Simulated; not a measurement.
The system is ScS.

```
Sc S
1.0
     0.00000    2.58300    2.58300
     2.58300    0.00000    2.58300
     2.58300    2.58300    0.00000
Sc S
1 1
Direct
  0.50000 0.50000 0.50000
  0.00000 0.00000 0.00000
```

* Program: an electronic-structure code
* Task: relaxation of cell and atoms
* Functional: PBEsol
* Dispersion: D4
* Potentials or basis: all-electron LAPW, scalar-relativistic
* Basis error allowed: 0.001 eV/atom
* k mesh: 9 × 9 × 9
* Occupations: fermi-dirac, width 0.05 eV
* Spin: no spin polarisation

At the start: volume 17.23 Å³/atom.

How do energy, volume and symmetry change on relaxing?

Over 4 steps the energy falls by 5.6 meV/atom and the volume is 16.71 Å³/atom (-3.0 %); space group Fm-3m (No. 225, to 0.05 Å).

The path:
| step | energy change (eV) | largest force (eV/Å) | volume (Å³) |
| --- | --- | --- | --- |
| 1 | 0.0000 | 0.0000 | 34.47 |
| 2 | -0.0110 | 0.0000 | 33.32 |
| 3 | -0.0111 | 0.0000 | 33.43 |
| 4 | -0.0111 | 0.0000 | 33.43 |

Final structure:
```xyz
2
Lattice="0.0000 2.5567 2.5567 2.5567 0.0000 2.5567 2.5567 2.5567 0.0000" Properties=species:S:1:pos:R:3 pbc="T T T"
Sc    2.5567    2.5567    2.5567
S     0.0000    0.0000    0.0000
```

Cost: the PBEsol+D4 cell relaxation behind this (2 atoms in its input) took 11 s (wall time) on one thread of Arm Neoverse V2, with a peak memory of 0.29 GiB. The command was `dft run input.yaml --threads 1 --pin off --max-ram 3072MiB --backend cpu --events-out ev --progress --plain --runs-dir out`. The host was shared, so the time is rough. The program was a development build.
